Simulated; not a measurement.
# A sheet of ZrSeS under strain

A free-standing layer, 3 atoms in a cell of 3.701 × 3.701 Å at 120° (P3m1), 3.05 Å between its outer nuclei. The program: PBE+D3(BJ), PAW, 420 eV, 12×12×1 mesh. It is strained by x per cent equally along both axes, atoms relaxed; y is the tensile stress along x per length. The small cell can't ripple, as a free sheet would under compression.

| x (%) | y (N/m) |
| --- | --- |
| -4.0 | -4.09 |
| -2.0 | -1.89 |
| 0.0 | 0.00 |
| 2.0 | 1.60 |
| 4.0 | 2.95 |
| 7.0 | ? |

Problem. Fit y = c1 x + c2 x² to the other rows, give the stiffness, and predict the missing row.

Solution. Least squares on the rows shown. y = 0.8785 x − 0.03566 x². The stiffness C11 + C12 is 100 c1 = 88 N/m, and the parabola would peak at x = 12 %, far outside the rows, so that is no strength. At x = 7.0 the fit asked for gives 4.40 N/m. The run gave 4.56 N/m, so the fit is 0.16 N/m too low, 1.8 % of the span of the series, against an rms of 0.010 N/m on the fitted rows. The row lies outside the fitted range. With a term in x³ added, a fit to the same known rows predicts 4.56 N/m, so most of the miss is curvature that the known rows already hold.

Wall-clock times with 3 atoms in the input, where recorded: PBE+D3(BJ) cell relaxation (2 runs), 20 to 55 s each; PBE+D3(BJ) relaxation (5 runs), 38 to 58 s each. They ran on one thread of Intel Xeon Platinum 8488C (Sapphire Rapids), where recorded. Each time covers all that its run computed. Some hosts were shared, and the program was a development build.
